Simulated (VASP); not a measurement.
# GaAs, self-consistent run: which settings are enough?

GaAs, P1 (no. 1), 2 atoms in the cell. PBE; PAW potentials As, Ga_d (PBE set). VASP 6.6.1. The atoms are moved at random off their ideal places.

Wanted: energy within 1 meV/atom; forces within 0.005 eV/Å; pressure within 0.1 GPa.

POSCAR:
```
GaAs
1.0
    0.0000000000      2.8268500000      2.8268500000
    2.8268500000      0.0000000000      2.8268500000
    2.8268500000      2.8268500000      0.0000000000
As Ga
1 1
Direct
    0.7450170000      0.7508990000      0.7511000000
    0.0008110000     -0.0020210000     -0.0028530000
```

## One numerical tag moved

| One numerical tag moved | Energy less reference (meV/atom) | Forces, largest deviation (eV/Å) | Pressure (GPa) | SCF iterations |
|---|---|---|---|---|
| default | 0.0 | 0.0000 | 3.47 | 14 |
| RANDOM_GENERATOR = pcg_32 | 0.0 | 0.0000 | 3.47 | 14 |
| NDAV = 8 | 0.0 | 0.0000 | 3.47 | 14 |
| NDAV = 2 | 0.0 | 0.0000 | 3.47 | 14 |
| LCORR = F | 0.0 | 0.0000 | 3.47 | 14 |
| EBREAK = 1e-10 | 0.0 | 0.0000 | 3.47 | 14 |
| LASYNC = T | 0.0 | 0.0000 | 3.47 | 14 |
| NBLK = 64 | 0.0 | 0.0000 | 3.47 | 14 |
| DEPER = 0.6 | 0.0 | 0.0000 | 3.47 | 14 |

Chosen: default.

## The input

INCAR:
```
SYSTEM = GaAs
ALGO = Normal
EDIFF = 1E-7
ENCUT = 520
ISIF = 2
ISMEAR = 0
LASPH = .True.
LCHARG = .False.
LREAL = .False.
LWAVE = .False.
NELM = 100
PREC = Accurate
SIGMA = 0.02
```

KPOINTS:
```
k-points
0
Gamma
  7 7 7
```

Commands:
```
cat potpaw_PBE.64/As/POTCAR potpaw_PBE.64/Ga_d/POTCAR > POTCAR
mpirun -np 1 vasp_std > vasp.out
```

The chosen input took VASP 6.6.1 42 s on 1 core (Intel Xeon 6975P-C (Granite Rapids)), a shared host.

## An input that fails: LMAXPAW = -1 without LASPH

It runs to its end, but against the unchanged starting input it is off by 5.0 meV/atom in the energy, 0.0004 eV/Å in the forces, 0.11 GPa in the pressure.

Changes against the starting input:
```
- LASPH = True
+ LASPH = False
+ LMAXPAW = -1
```
